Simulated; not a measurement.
**MnRh: the effect of functional**

Crystal: MnRh.

```
CELL_PARAMETERS angstrom
3.00286 0.00000 0.00000
0.00000 3.00286 0.00000
0.00000 0.00000 3.00286
ATOMIC_POSITIONS crystal
Rh 0.50000 0.50000 0.50000
Mn 0.00000 0.00000 0.00000
```

The cell isn't the ideal one: volume scaled by 0.96.

Alike in all runs:

| Property | Result |
| --- | --- |
| Program | unnamed code |
| Task | single point |
| Potentials or basis | built-in PAW |
| k mesh | 9 × 9 × 9 |
| Occupations | fermi-dirac, width 0.05 eV |
| Spin | collinear spin, ferromagnetic start |
| Starting moments | [0.6, 4.0] μB |

Question: One run gave: pressure -10.0 GPa; moment 4.02 μB. Which functional did it use?
A. LDA
B. PBEsol
C. r2SCAN

Answer: A.

```tsv
functional	cutoff	pressure (GPa)	moment (μB)
LDA	420 eV (not typed: the program's choice for these potentials)	-10.0	4.02
PBEsol	420 eV (not typed: the program's choice for these potentials)	-3.1	4.04
r2SCAN	500 eV (not typed: the program's choice for these potentials)	3.9	4.10
```

Caveats: the PAW data sets come from PBE, with cores solved anew for the run's functional, which leaves a small shift of forces and pressure; the magnetic or orbital state may not be the lowest (some runs).

Wall times with 2 atoms in the input: PBEsol single point, 5.4 s; LDA single point, 5.8 s; r2SCAN single point, 9.2 s. They ran on one thread of Intel Xeon at 2.3 GHz. Each time covers all that its run computed. The hosts were shared, and the program was a development build.
